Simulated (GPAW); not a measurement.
Set up this calculation in GPAW 26.7.0, as an ASE script.

| Property | Result |
| --- | --- |
| Task | band structure |
| Functional | PBE |
| Potentials or basis | PAW data sets generated in the run's folder for this functional |
| Cutoff | 600 eV |
| Basis | pw |
| k mesh | 6 × 6 × 6 |
| Occupations | fermi-dirac, width 0.05 eV |
| Spin | no spin polarisation |
| Maxiter | 150 |
| Band path | GXWKGLUWLK,UX |
| Band points | 100 |

The structure of InTe lies in InTe.xyz:

```xyz
2
Lattice="0.0000000000 3.0800000000 3.0800000000 3.0800000000 0.0000000000 3.0800000000 3.0800000000 3.0800000000 0.0000000000" Properties=species:S:1:pos:R:3 pbc="T T T"
Te     3.0800000000      3.0800000000      3.0800000000
In     0.0000000000      0.0000000000      0.0000000000
```

One way to write it, as run:

run.py

```python
from ase.dft.bandgap import bandgap
from ase.io import read, write
from ase.units import GPa
from gpaw import GPAW, PW, setup_paths

setup_paths.insert(0, '.')

atoms = read('InTe.xyz')

calc = GPAW(mode=PW(600),
            xc='PBE',
            kpts={'size': (6, 6, 6), 'gamma': True},
            occupations={'name': 'fermi-dirac', 'width': 0.05},
            nbands=18,
            convergence={'density': 1e-05, 'energy': 1e-05},
            maxiter=150,
            txt='gpaw.txt')
atoms.calc = calc
energy = atoms.get_potential_energy()
forces = atoms.get_forces()
stress = atoms.get_stress()
calc.write('gs.gpw')
write('result.traj', atoms)
print(f'Energy: {energy:.6f} eV')
print('Forces (eV/A):')
print(forces.round(4))
print('Stress (GPa):', (stress / GPa).round(3))
print('Fermi level:', round(calc.get_fermi_level(), 4), 'eV')
print(f'Gap: {bandgap(calc)[0]:.4f} eV, direct: {bandgap(calc, direct=True)[0]:.4f} eV')

path = atoms.cell.bandpath('GXWKGLUWLK,UX', npoints=100, eps=1e-4)
bs_calc = calc.fixed_density(kpts=path, symmetry='off', nbands=30,
                             convergence={'bands': 'CBM+6.0', 'eigenstates': 1e-6}, txt='bands.txt')
bs = bs_calc.band_structure()
bs.write('bs.json')
print(f'Gap on the path: {bandgap(bs_calc)[0]:.4f} eV')
```

Potentials or basis: PAW data sets generated in the run's folder for this functional, pw.

Launch:

```bash
$ gpaw-setup -f PBE In Te
$ OMP_NUM_THREADS=1 python run.py
```

Results of the run:

```json
{
  "Pressure": "2.5 GPa",
  "Band gap along the path": "none (metal or under the smearing width)"
}
```

Caveat: spin-orbit coupling is left out, which moves the levels of the heavy elements.

Wall time 61 s on 1 thread of Arm Neoverse V1 (shared host), peak memory 0.31 GiB.
